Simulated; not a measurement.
## Density of states of ScPt3

```
Sc Pt
1.0
     3.95400    0.00000    0.00000
     0.00000    3.95400    0.00000
     0.00000    0.00000    3.95400
Sc Pt
1 3
Direct
  0.00000 0.00000 0.00000
  0.00000 0.50000 0.50000
  0.50000 0.00000 0.50000
  0.50000 0.50000 0.00000
```

The cell comes from COD entry 1523300, which wasn't checked; take it as a given geometry.

Spin polarisation is left out, and whether a magnetic state lies lower isn't shown here.

No spin–orbit coupling, which matters for the heavy atoms here.

The calculation used DFT, PBE, all-electron LAPW, scalar-relativistic.

Settings: a Γ-centred 9×9×9 k mesh, Fermi–Dirac smearing of 0.03 eV, basis error target 0.5 meV/atom, no spin polarisation.

**Question.** Which of the resolved shells contributes most within 0.3 eV of the Fermi level?

**Answer.** Pt 5d, with 81 % of all states there; Sc 3d follows with 7 %.

**Question.** Where is the centre of the filled Pt 5d states between -14 eV and the top of the filled states?

**Answer.** -3.33 eV from the Fermi level.

**Question.** Tabulate the density of states.

**Answer.** States per eV and cell, averaged over 0.6 eV, from -9.4 to 6.6 eV, with energies (bin centres) from the Fermi level; empty bins are left out. The partial columns, the largest 5 alone, are projections on Löwdin-orthogonalised atomic shells (those that the program's projection atoms carry: the occupied ones and, for some elements, an empty d or f shell; other empty shells have no column), summed over atoms of an element. Weights on diffuse s and p shells depend on that basis and aren't pure angular character.
| E (eV) | total | Pt 5d | Sc 3d | Pt 6s | Sc 4s | Pt 5p |
| --- | --- | --- | --- | --- | --- | --- |
| -9.2 | 0.02 | 0.00 | 0.00 | 0.01 | 0.01 | 0.00 |
| -8.6 | 0.20 | 0.01 | 0.00 | 0.14 | 0.05 | 0.00 |
| -8.0 | 0.36 | 0.02 | 0.00 | 0.25 | 0.07 | 0.00 |
| -7.4 | 0.60 | 0.08 | 0.01 | 0.41 | 0.07 | 0.00 |
| -6.8 | 1.29 | 0.39 | 0.05 | 0.74 | 0.07 | 0.01 |
| -6.2 | 1.65 | 0.98 | 0.12 | 0.49 | 0.03 | 0.00 |
| -5.6 | 6.05 | 4.43 | 0.42 | 0.88 | 0.25 | 0.02 |
| -5.0 | 5.94 | 5.24 | 0.27 | 0.24 | 0.14 | 0.01 |
| -4.4 | 4.97 | 4.49 | 0.23 | 0.13 | 0.05 | 0.01 |
| -3.8 | 5.38 | 4.84 | 0.21 | 0.20 | 0.04 | 0.01 |
| -3.2 | 5.10 | 4.43 | 0.21 | 0.30 | 0.05 | 0.01 |
| -2.6 | 7.20 | 6.27 | 0.50 | 0.30 | 0.03 | 0.01 |
| -2.0 | 6.89 | 6.14 | 0.39 | 0.20 | 0.02 | 0.01 |
| -1.4 | 3.63 | 3.20 | 0.16 | 0.12 | 0.03 | 0.00 |
| -0.8 | 3.46 | 2.32 | 0.46 | 0.19 | 0.32 | 0.01 |
| -0.2 | 2.94 | 2.30 | 0.25 | 0.09 | 0.17 | 0.00 |
| 0.4 | 0.84 | 0.61 | 0.08 | 0.06 | 0.05 | 0.00 |
| 1.0 | 0.17 | 0.05 | 0.03 | 0.02 | 0.01 | 0.00 |
| 1.6 | 2.38 | 0.70 | 0.83 | 0.49 | 0.01 | 0.00 |
| 2.2 | 6.04 | 1.50 | 3.57 | 0.58 | 0.01 | 0.01 |
| 2.8 | 4.15 | 0.73 | 3.01 | 0.20 | 0.04 | 0.00 |
| 3.4 | 2.35 | 0.23 | 1.81 | 0.12 | 0.05 | 0.00 |
| 4.0 | 1.77 | 0.21 | 1.28 | 0.08 | 0.03 | 0.00 |
| 4.6 | 0.76 | 0.07 | 0.40 | 0.05 | 0.03 | 0.00 |
| 5.2 | 2.30 | 0.16 | 0.93 | 0.38 | 0.24 | 0.00 |
| 5.8 | 1.75 | 0.09 | 0.44 | 0.46 | 0.18 | 0.00 |
| 6.4 | 1.15 | 0.05 | 0.16 | 0.38 | 0.14 | 0.00 |

Timing: the run behind this (4 atoms in its input) took 2.5 min (wall time) on one thread of Intel Xeon Platinum 8488C (Sapphire Rapids). Command: `dft run input.yaml --threads 1 --pin off --max-ram 3072MiB --backend cpu --events-out ev --progress --plain --runs-dir out`. The host was shared, and the program was a development build.
